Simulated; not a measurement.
The system is SrFeO3.

```
Sr Fe O
1.0
     3.82881    0.00000    0.00000
     0.00000    3.82881    0.00000
     0.00000    0.00000    3.82881
Sr Fe O
1 1 3
Direct
  0.00000 0.00000 0.00000
  0.50000 0.50000 0.50000
  0.50000 0.50000 0.00000
  0.50000 0.00000 0.50000
  0.00000 0.50000 0.50000
```

The cell is a database's computed one.

| Property | Result |
| --- | --- |
| Program | unnamed code |
| Task | single point |
| Functional | PBE |
| Potentials or basis | all-electron LAPW, scalar-relativistic |
| Cutoff | 450 eV (chosen from the basis error) |
| Basis error allowed | 0.001 eV/atom |
| k mesh | 7 × 7 × 7 |
| Occupations | fermi-dirac, width 0.05 eV |
| Spin | collinear spin, ferromagnetic start |
| Starting moments | [0.0, 3.0, 0.0, 0.0, 0.0] μB |

On this cell: pressure 1.1 GPa; largest force zero by symmetry; net moment 3.34 μB per cell; site moments Sr +0.01; Fe +2.74; O +0.15 μB; band gap on the k mesh none (metal or under the smearing width).

The same run follows on a disturbed copy (atoms moved at random, drawn with an rms of 0.05 Å):

```xyz
5
Lattice="3.8288 0.0000 0.0000 0.0000 3.8288 0.0000 0.0000 0.0000 3.8288" Properties=species:S:1:pos:R:3 pbc="T T T"
Sr    0.0621   -0.0246   -0.0263
Fe    1.9273    1.8947    1.9154
O     1.9525    1.9344   -0.0579
O     1.9782    0.0006    1.8794
O     0.0791    1.9370    1.9346
```

**Question.** What changes?

**Answer.** The energy (extrapolated to zero smearing) moves by +8.3 meV/atom; pressure 1.8 GPa; largest force 0.655 eV/Å; net moment 3.31 μB per cell; site moments Sr +0.01; Fe +2.69; O +0.14, +0.15 μB; band gap on the k mesh none (metal or under the smearing width).

Forces in eV/Å, atoms in the order of the input:
```
Sr  -0.117  0.092  0.065
Fe   0.425  0.133 -0.277
O    0.137 -0.147  0.624
O    0.022  0.082 -0.086
O   -0.467 -0.160 -0.326
```

Stress tensor (GPa, compression positive):
```
2.13 0.01 0.11
0.01 1.32 0.03
0.11 0.03 1.94
```

Caveats: a cell with one magnetic atom can't hold antiferromagnetic order, which such compounds often take; semilocal functionals often make such compounds metallic where correlation or magnetic order opens a gap, which also shifts bond lengths.

The runs don't all hold the same shells in valence.

Run times: of two timed runs behind this (PBE single point; inputs of 5 atoms), the shorter took 22 s of wall time and the longer 6.1 min, on 4 threads of Arm Neoverse V1. Launch command: `dft run input.yaml --threads 4 --pin off --max-ram 14336MiB --backend cpu --events-out ev --progress --plain --runs-dir out`. The hosts were shared, so the times are rough. The program was a development build.
